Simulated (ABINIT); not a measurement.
# Fe in ABINIT: the effect of potentials

Crystal: Fe.

```
Fe
1.0
     2.43416    0.00000    0.00000
    -1.21708    2.10804    0.00000
     0.00000    0.00000    3.84193
Fe
2
Direct
  0.66667 0.33333 0.75000
  0.33333 0.66667 0.25000
```

This isn't the form of Fe at room conditions, which is bcc.

Alike in all runs:

```yaml
Program: ABINIT 10.8.3 (patched build)
Task: single point
Functional: r2SCAN
k_mesh: 12 × 12 × 7
Occupations: fermi-dirac, width 0.05 eV
Spin: collinear spin, ferromagnetic start
Starting_moments: "[3.0, 3.0] μB"
```

```csv
potentials,cutoff,pressure (GPa),moment (μB)
"unnamed-code PAW PBE default generated set, frozen core",490 eV,56.4,5.16
JTH PAW PBE v2.0,844 eV,17.5,2.63
SG15 NC PBE v1.2,1306 eV,?,?
```

What does the run with potentials SG15 NC PBE v1.2 give?

Pressure 61.1 GPa; moment 5.33 μB.

Caveats: the pressure on the cell as given is tens of GPa (some runs); the PAW data sets were made with another functional, which shifts forces and pressure a little (some runs); the atomic spheres overlap (some runs); the potentials were made for another functional, which shifts forces and pressure (some runs).

Timing: 3 timed runs behind this (r2SCAN single point; inputs of 2 atoms) needed 2.7 to 3.9 min of wall time each, on 4 MPI ranks of Arm Neoverse V2. Launch command: `mpirun --bind-to none -np 4 abinit run.abi > log 2>&1`. The hosts were shared, so the times are rough.
